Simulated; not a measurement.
Starting structure of a cell relaxation (symmetry kept):

```cif
data_structure
_symmetry_space_group_name_H-M 'P 1'
_symmetry_Int_Tables_number 1
_cell_length_a 4.2063
_cell_length_b 4.2063
_cell_length_c 6.9051
_cell_angle_alpha 90.000
_cell_angle_beta 90.000
_cell_angle_gamma 120.000
_cell_volume 105.80
loop_
_atom_site_label
_atom_site_type_symbol
_atom_site_fract_x
_atom_site_fract_y
_atom_site_fract_z
_atom_site_occupancy
In1 In 0.66667 0.33333 0.50017 1
In2 In 0.33333 0.66667 0.00017 1
P1 P 0.66667 0.33333 0.87483 1
P2 P 0.33333 0.66667 0.37483 1
```

Level of theory: DFT LDA, scalar-relativistic, plane waves, PAW.

Settings: cutoff 420 eV, Γ-centred mesh 12×12×6 on the computed 4-atom cell, Gaussian smearing of 0.02 eV; no spin polarisation.

Question: What does it relax to?

Answer: The volume drops by 1.73 Å³/atom to 24.72 Å³/atom, and the energy falls by 23.8 meV/atom. Final structure:
```
CELL_PARAMETERS angstrom
4.11132 0.00000 0.00000
-2.05566 3.56050 0.00000
0.00000 0.00000 6.75437
ATOMIC_POSITIONS crystal
In 0.66667 0.33333 0.50032
In 0.33333 0.66667 0.00032
P 0.66667 0.33333 0.87468
P 0.33333 0.66667 0.37468
```

Course of the relaxation (steps run on the plane waves of an earlier cell, and the basis is chosen afresh near the end, so energy and pressure can step there; trial steps that raised the energy were taken back; energies are free energies):

```csv
step,E − E_final (meV/atom),largest force component (eV/Å),P (GPa),V (Å³/atom)
1,23.8,0.008,-4.11,26.45
2,1.9,0.007,1.50,24.22
3,-0.3,0.001,-0.18,24.78
4,-0.3,0.000,-0.01,24.72
5,0.0,0.000,-0.01,24.72
```

Cost: 1 run of about 1.5 core-minutes, on Arm Neoverse V1 (shared hosts).